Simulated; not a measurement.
V:

```
V
1.0
     2.60429    0.00000    0.00000
    -1.30215    2.25538    0.00000
     0.00000    0.00000    4.72334
V
2
Direct
  0.33333 0.66667 0.25000
  0.66667 0.33333 0.75000
```

This isn't the form of V at room conditions, which is bcc.

A run of the program on this cell left the log below. Logs are shortened: lines on timing, memory, paths and dates and some standing lists are left out, and cuts for length are marked.

```text
Warning: output.stress: scf.convergence.dr2_threshold = 1e-7 eV (the SCF's general default) is looser than the 2e-10 eV advised for a printed stress (1e-10 eV for each atom of the cell: 2). What an SCF threshold leaves in a stress goes as its square root, and in the free energy as the threshold itself, and one threshold admits the most on a small cell: of the crystals measured, under no hybrid functional and no lock of the moments, on runs that ended without the residual-converged pass, on stresses that held no estimate of that error, the worst erred by over 100 MPa in a component at 1e-7 eV an atom and by under 5 at 1e-10. Set scf.convergence.dr2_threshold to 2e-10 eV or tighter. The threshold is an SCF's pass mark: one that does not reach it within its budget of iterations ends unconverged, or closes short of it on a stop that the run arms, and scf.convergence.dr2_threshold's page says what that costs each kind of run
Warning: RAYON_NUM_THREADS=2 ignored (pool sized by the plan → 2); use --threads N
Engine: dft, aarch64-unknown-linux-gnu
Pseudopotentials: kind: paw
Pseudopotential: V, paw, valence charge 13, recommended cutoff 420 eV (normal), V.paw
Functional definition: PBE
  parameter kappa = 0.804
  parameter beta = 0.06672455060314922
  exchange = pbe_x(kappa = kappa, mu = beta*pi^2/3)
  correlation = pbe_c(beta = beta)
Crystal: 2 atoms, lattice volume = 27.743 Å³
Basis set: ecut = 420 eV, 561 PW (Γ), exchange–correlation on 36×36×64 points (8 copies of the dense FFT grid, shifted against one another)
Bands: 20, of which v1, the nominal top of the filled ones, is band 13 counted from 1 (12 counted from 0)
Symmetry: 24 space group operations
Space group: P63/mmc (ITA 194), of the structure as read, at distance tolerance 3.0e-5 Å
Magnetic group: BNS 194.263 (UNI 1493), of the structure as read, at distance tolerance 3.0e-5 Å
k-points: 42 of 500
Non-local potential: V, projectors of the file, l = 0: 3, l = 1: 2, l = 2: 3, l = 3: 1
PAW form: soft (Blöchl's): semilocal exchange-correlation on the pseudo side does not see the compensation charge
PAW one-centre angular grid: V, 590 points (default); XC on 64 Gauss nodes
Initial density: superposition of atomic densities (chi_scale 0.1, normalization cell)
Starting moments: Σ|m| = 6 μB on 2 of 2 sites
Initial wavefunctions: pseudopotential atomic-orbital guess
Functional: x = pbe(κ = 0.804, μ = 0.2195149727645171), c = pbe(β = 0.06672455060314922)
[... 11 lines left out ...]
  greatest PAW one-centre occupation: 1.000 electrons in one spin orbital (limit 2), on the V atom at site 1 (counted from 0), in its partial waves of l = 0
SCF converged after 8 iterations
Stability checked in part: among states of this total moment the steps that led to this state did not find it unstable. No probe was made; neither looks for a lower state of another moment (fixed_total_moment; see scf.lower_state_search)
Magnetization: 6.0000 μB (16.0000 up, 10.0000 down)
Absolute magnetization: 6.0000 μB (∫|ρ↑−ρ↓|, with the PAW one-centre terms)
Spin contamination: 0.0024 ħ² per cell (⟨S²⟩ above its minimum at these occupations)
Per-site moments (μB) at R_I (Å): [(2.3907574565874143, 1.0742713173484604), (2.390757456587415, 1.0742713173484604)]
Free energy (F): -5821.604006 eV
Harris-Foulkes:  -5821.604006 eV  (|F-HF|=5.66e-9)
Internal energy: -5821.587316 eV  (E = F + TS)
E sigma→0 (E₀):  -5821.595661 eV
Entropy (-TS):   -0.016690 eV (-8.345 meV/atom)
Fermi energy:    16.772696 (↑ 17.863120, ↓ 15.682272) eV
--- Per-component energies (eV) ---
  E_band       = -284.989415
  E_kinetic    = 677.922351
  E_local      = -1863.907409  (includes V_loc(G=0)·N_el)
  E_nonlocal   = -81.647685
  E_hartree    = 859.410438
  E_xc         = -261.286639
  E_vxc        = -331.373201  (∫ρ·V_xc dr)
  E_paw        = -2231.866467  (= ΣΔE_a)
  E_vpaw       = -404.805966  (= ΣTr[D̂ρ^β])
  E_aug_tail   = 0.000541  (compensation charges beyond the density's cutoff)
  E_ewald      = -2920.212446
  E_smearing   = -0.016690  (= −TS)
  E_closure    = -0.000000  (closes the sum)
  Σ components = -5821.604006   (vs F -5821.604006, Δ=0.00e0)
--- Forces (eV/Å), atoms counted from 1 ---
  atom   1  V     -0.00000000     0.00000000     0.00000000
  atom   2  V      0.00000000    -0.00000000    -0.00000000
  max |Σ_I F_I| component: 4.63e-18 eV/Å
--- Stress (GPa, compression-positive) ---
       48.694905       0.000000       0.000000
        0.000000      48.694905      -0.000000
        0.000000      -0.000000      11.167625
  P = ⅓ Tr σ = 36.1858 GPa (361.858 kbar)
--- Band table (eV; the first three rows and the last of 84) ---
  k-point 0 ↑: bands = ["-47.9531", "-47.8428", "-22.0525", "-21.3925", "-21.3464", "-21.3464", "-21.2873", "-21.2873", "8.6842", "12.0514", "15.1689", "15.4656", "16.0717", "16.0717", "16.3865", "16.3865", "17.7605", "17.7605", "18.8574", "18.8574"]
  k-point 1 ↑: bands = ["-47.9427", "-47.8534", "-21.9913", "-21.4575", "-21.3408", "-21.3408", "-21.2930", "-21.2930", "8.9997", "11.8211", "15.0544", "15.0640", "16.0566", "16.0566", "16.3183", "16.3183", "17.9176", "17.9176", "18.8011", "18.8011"]
  k-point 2 ↑: bands = ["-47.9153", "-47.8812", "-21.8294", "-21.6255", "-21.3260", "-21.3260", "-21.3078", "-21.3078", "9.8663", "10.9954", "14.6932", "14.8044", "16.0734", "16.0734", "16.1768", "16.1768", "18.2678", "18.2678", "18.6037", "18.6037"]
  k-point 41 ↓: bands = ["-45.4234", "-45.4190", "-19.7624", "-19.7520", "-19.5891", "-19.5564", "-19.2658", "-19.2434", "15.5826", "15.7586", "16.4352", "16.6686", "17.2509", "17.4449", "18.8346", "19.2826", "20.9649", "21.2452", "24.8806", "25.4134"]
```

Problem. What input gives this log?

Solution. Single point with PBE, collinear spin, ferromagnetic start. The files as run (others can give the same):

input.yaml
```yaml
crystal:
  lattice:
    - [2.6042941027, 0.0, 0.0]
    - [-1.3021470513, 2.2553848518, 0.0]
    - [0.0, 0.0, 4.723336]
  atoms:
    - { symbol: V, position: [0.3333333333, 0.6666666667, 0.25], spin: 3.0 }
    - { symbol: V, position: [0.6666666667, 0.3333333333, 0.75], spin: 3.0 }
hamiltonian:
  xc: pbe
  pseudopotentials: { kind: paw }
magnetization:
  spin_polarized: true
  initial_magnetization: 6.0
  spin_locking: { lock_magnetization: hard }
kpoints:
  mp_grid: { grid: [10, 10, 5] }
scf:
  occupations: { method: fermi_dirac, width: 0.05 }
  lower_state_search: "off"
output:
  forces: true
  stress: true
  eigenvalues: true
```

Potentials or basis: built-in PAW.
The run is started by
```sh
$ dft run input.yaml --threads 2 --pin off --max-ram 5632MiB --backend cpu --events-out ev --progress --plain --runs-dir out
```

Caveat: the pressure on the cell as given is tens of GPa; the total moment is fixed, so each spin has its own Fermi level; the thresholds are loose for stress.

Time and hardware: a run of the PBE single point behind this (2 atoms in its input) took 1.6 s of wall time on 2 threads of Arm Neoverse V2, with a peak memory of 0.29 GiB. The host was shared with other jobs. The program was a development build.
